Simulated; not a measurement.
**A run on Hf2S that went wrong**

The input below was meant for crystalline Hf2S, with PBE, plane waves and PAW.

```yaml
crystal:
  lattice:
    - [3.3742737662, 0.0, 0.0]
    - [-1.6871368831, 2.9222068008, 0.0]
    - [0.0, 0.0, 11.71740703]
  atoms:
    - { symbol: Hf, position: [0.6666666667, 0.3333333333, 0.89981164] }
    - { symbol: Hf, position: [0.3333333333, 0.6666666667, 0.39981164] }
    - { symbol: Hf, position: [0.6666666667, 0.3333333333, 0.60018836] }
    - { symbol: Hf, position: [0.3333333333, 0.6666666667, 0.10018836] }
    - { symbol: S, position: [0.0, 0.0, 0.75] }
    - { symbol: S, position: [0.0, 0.0, 0.25], spin: 2.0 }
basis:
  ecutwfc: 420
kpoints:
  mp_grid: { grid: [12, 12, 4] }
hamiltonian:
  xc: pbe
scf:
  occupations: { method: gaussian, width: 0.1 }
output:
  forces: true
  stress: true
  eigenvalues: true
  populations: true
magnetization:
  spin_polarized: false
```

Command:

```bash
dft run input.yaml --threads 1 --pin off --max-ram 2560MiB --backend cpu --events-out ev --progress --plain --runs-dir out
```

The program printed:

```text
Error: inconsistent input (magnetization.spin_polarized): false but per-atom `spin:`, `per_species`, `initial_magnetization`, `magnetic_field`, or `spin_locking` is set
```

**Question.** Which fault does the input hold?
A. An atom left out of the cell, with fixed occupations
B. A Hubbard U on a species that isn't in the cell
C. Starting moments without spin polarisation
D. A relaxation cut at too few steps
E. A cutoff meant in rydberg typed as eV

**Answer.** C. Moments need two spin channels. The cure is the moments removed, as this run is meant to be without spin (a magnetic crystal would need spin polarisation switched on instead).

Fix:

```diff
 crystal:
   atoms:
-    - { symbol: S, position: [0.0, 0.0, 0.25], spin: 2.0 }
+    - { symbol: S, position: [0.0, 0.0, 0.25] }
-magnetization:
-  spin_polarized: false
```

With the mended input the run converges and gives no gap, a largest force of 0.086 eV/Å.

The mended run took 31 s on 1 thread of Intel(R) Xeon(R) Platinum 8259CL CPU @ 2.50GHz (Skylake/Cascade Lake) (shared host), peak memory 0.63 GiB.